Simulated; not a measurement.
Does relaxation matter for the field gradients of BN with Sc replacing B?

Start: a supercell of BN (space group Fmm2) built from a Materials Project structure (computed, not necessarily an observed phase), with all atoms left at the host's positions.

```xyz
48
Lattice="0.0000 6.9906 4.3322 3.7549 0.0000 6.4983 5.0065 13.9813 0.0000" Properties=species:S:1:pos:R:3 pbc="T T T"
Sc    1.2516    3.4953    0.0002
B     2.5033    6.9906    0.0002
B     3.7549   10.4859    0.0002
B     5.0065   13.9813    0.0002
B     2.5033    3.4953    2.1663
B     3.7549    6.9906    2.1663
B     5.0065   10.4859    2.1663
B     6.2582   13.9813    2.1663
B     3.7549    3.4953    4.3324
B     5.0065    6.9906    4.3324
B     6.2582   10.4859    4.3324
B     7.5098   13.9813    4.3324
B     1.2516    6.9906    2.1663
B     2.5033   10.4859    2.1663
B     3.7549   13.9813    2.1663
B     5.0065   17.4766    2.1663
B     2.5033    6.9906    4.3324
B     3.7549   10.4859    4.3324
B     5.0065   13.9813    4.3324
B     6.2582   17.4766    4.3324
B     3.7549    6.9906    6.4985
B     5.0065   10.4859    6.4985
B     6.2582   13.9813    6.4985
B     7.5098   17.4766    6.4985
N     1.2516    3.4953    2.8881
N     2.5033    6.9906    2.8881
N     3.7549   10.4859    2.8881
N     5.0065   13.9813    2.8881
N     2.5033    3.4953    5.0541
N     3.7549    6.9906    5.0541
N     5.0065   10.4859    5.0541
N     6.2582   13.9813    5.0541
N     3.7549    3.4953    7.2202
N     5.0065    6.9906    7.2202
N     6.2582   10.4859    7.2202
N     7.5098   13.9813    7.2202
N     1.2516    6.9906    5.0541
N     2.5033   10.4859    5.0541
N     3.7549   13.9813    5.0541
N     5.0065   17.4766    5.0541
N     2.5033    6.9906    7.2202
N     3.7549   10.4859    7.2202
N     5.0065   13.9813    7.2202
N     6.2582   17.4766    7.2202
N     3.7549    6.9906    9.3863
N     5.0065   10.4859    9.3863
N     6.2582   13.9813    9.3863
N     7.5098   17.4766    9.3863
```

Atoms are numbered from 1 in the order listed; like atoms form one site, named after its first atom.

Level of theory: DFT, PBE, plane waves and PAW, scalar-relativistic, 420 eV cutoff, Γ-centred 4×3×2 k-points, Fermi–Dirac smearing 0.01 eV.

The largest force at the start is 31 eV/Å. Relaxing the ions at fixed cell moves them by 1.300 Å at most (atom 1, Sc) and 0.432 Å rms.

```json
{"site": "Sc", "atom": "1", "moved (Å)": "1.300", "first shell before": "3 N at 1.44 Å", "first shell after": "3 N at 1.96–1.97 Å", "V_zz before (10²¹ V/m²)": "15.34", "η before": "0.01"}
{"site": "B5", "atom": "5", "moved (Å)": "0.411", "first shell before": "3 N at 1.44 Å", "first shell after": "3 N at 1.41–1.46 Å", "V_zz before (10²¹ V/m²)": "3.03", "η before": "0.07"}
{"site": "B17", "atom": "17", "moved (Å)": "0.360", "first shell before": "3 N at 1.44 Å", "first shell after": "3 N at 1.44–1.46 Å", "V_zz before (10²¹ V/m²)": "2.79", "η before": "0.01"}
{"site": "N25", "atom": "25", "moved (Å)": "0.372", "first shell before": "3 B at 1.44 Å", "first shell after": "3 B at 1.45–1.47 Å", "V_zz before (10²¹ V/m²)": "-0.50", "η before": "0.09"}
{"site": "N26", "atom": "26", "moved (Å)": "0.362", "first shell before": "3 B at 1.44 Å", "first shell after": "3 B at 1.44 Å", "V_zz before (10²¹ V/m²)": "-0.23", "η before": "0.26"}
{"site": "N27", "atom": "27", "moved (Å)": "0.385", "first shell before": "3 B at 1.44 Å", "first shell after": "3 B at 1.44–1.46 Å", "V_zz before (10²¹ V/m²)": "-0.45", "η before": "0.21"}
{"site": "N30", "atom": "30", "moved (Å)": "0.365", "first shell before": "3 B at 1.44 Å", "first shell after": "3 B at 1.45–1.46 Å", "V_zz before (10²¹ V/m²)": "-0.23", "η before": "0.35"}
{"site": "N31", "atom": "31", "moved (Å)": "0.498", "first shell before": "3 B at 1.44 Å", "first shell after": "3 B at 1.43–1.45 Å", "V_zz before (10²¹ V/m²)": "-0.18", "η before": "0.16"}
{"site": "N33", "atom": "33", "moved (Å)": "0.442", "first shell before": "2 B at 1.44 Å, 1 Sc at 1.44 Å", "first shell after": "2 B at 1.41 Å, 1 Sc at 1.97 Å", "V_zz before (10²¹ V/m²)": "-4.41", "η before": "0.43"}
{"site": "N34", "atom": "34", "moved (Å)": "0.358", "first shell before": "3 B at 1.44 Å", "first shell after": "3 B at 1.45–1.46 Å", "V_zz before (10²¹ V/m²)": "-0.12", "η before": "0.41"}
{"site": "N35", "atom": "35", "moved (Å)": "0.484", "first shell before": "3 B at 1.44 Å", "first shell after": "3 B at 1.44–1.45 Å", "V_zz before (10²¹ V/m²)": "-0.21", "η before": "0.18"}
{"site": "N38", "atom": "38", "moved (Å)": "0.382", "first shell before": "2 B at 1.44 Å, 1 Sc at 1.44 Å", "first shell after": "2 B at 1.41 Å, 1 Sc at 1.96 Å", "V_zz before (10²¹ V/m²)": "-4.44", "η before": "0.42"}
{"site": "N39", "atom": "39", "moved (Å)": "0.372", "first shell before": "3 B at 1.44 Å", "first shell after": "3 B at 1.43–1.45 Å", "V_zz before (10²¹ V/m²)": "-0.25", "η before": "0.17"}
{"site": "N44", "atom": "44", "moved (Å)": "0.395", "first shell before": "3 B at 1.44 Å", "first shell after": "3 B at 1.44–1.45 Å", "V_zz before (10²¹ V/m²)": "-0.15", "η before": "0.74"}
{"site": "N46", "atom": "46", "moved (Å)": "0.587", "first shell before": "1 Sc at 1.44 Å, 2 B at 1.44 Å", "first shell after": "2 B at 1.41 Å, 1 Sc at 1.96 Å", "V_zz before (10²¹ V/m²)": "-4.42", "η before": "0.42"}
{"site": "N48", "atom": "48", "moved (Å)": "0.424", "first shell before": "3 B at 1.44 Å", "first shell after": "3 B at 1.43–1.44 Å", "V_zz before (10²¹ V/m²)": "-0.20", "η before": "0.17"}
```

(1) How do the gradients change?

Results:

(1) 

```tsv
site	atom	V_zz after	η after	change of V_zz
Sc	1	-3.26	0.30	-18.60
B5	5	2.77	0.15	-0.26
B17	17	2.83	0.11	+0.04
N25	25	0.62	0.85	–
N26	26	-0.37	0.24	-0.14
N27	27	0.53	0.12	–
N30	30	-0.31	0.32	-0.08
N31	31	-0.52	0.48	-0.34
N33	33	-4.22	0.19	+0.19
N34	34	-0.31	0.37	-0.19
N35	35	0.62	0.57	–
N38	38	-4.45	0.29	-0.01
N39	39	-0.36	0.77	-0.11
N44	44	0.63	0.51	–
N46	46	-4.19	0.24	+0.23
N48	48	-0.50	0.99	-0.30
```

The largest change of V_zz along a kept axis is on Sc, from 15.34 to -3.26. In per cent, |V_zz| changes by -9 to +1 on B, -5 to 0 on N (all sites that start above 0.5, bar those whose gradient vanishes or changes sign or whose main axis turns by over 40°). Where |V_zz| stays above 0.1 and the axes keep their order, η moves most on N48, from 0.17 to 0.99. On N38, N46, N33, N30, N26, N31, N34, N28 and 2 more sites (not all in the table) V_xx and V_yy change places (or their axes turn by over 50°), so the two values of η hide a larger change. V_zz changes sign on Sc (axis turned by 12°). On N25, N27, N35, N44 the largest principal value lies along another axis in the second run, so the two V_zz can't be compared directly. The table leaves out 32 of the 48 sites, with |V_zz| up to 3.04; their tensors move by 1.23 at most along any direction. The statements above cover all sites. The host's own positions weren't relaxed first, so part of the change far from the defect can be the host's relaxation.

The defect repeats with the cell of 48 atoms, so it feels its images: sites between two images don't show the values beside a lone defect, and zeros or small values of η there can come from the images' arrangement. B and N carry a gradient in the pure host already, so the values there aren't the defect's effect alone.
Before: The cell keeps the host's lattice, where the PBE pressure is 21 GPa. The neighbours have not yet relaxed around the defect (largest force 31 eV/Å), so the values at and beside it are those of a strained start, not of the defect in a real crystal.
After: The cell keeps the host's lattice, where the PBE pressure is 6 GPa.

Run times: of two timed runs behind this (inputs of 48 atoms), the shorter needed 89 s of wall time and the longer 14 min, on one thread of Intel Xeon 6975P-C (Granite Rapids). Launch command: `dft run input.yaml --threads 1 --pin off --max-ram 3072MiB --backend cpu --events-out ev --progress --plain --runs-dir out`. The machines were shared, and the program was a development build.
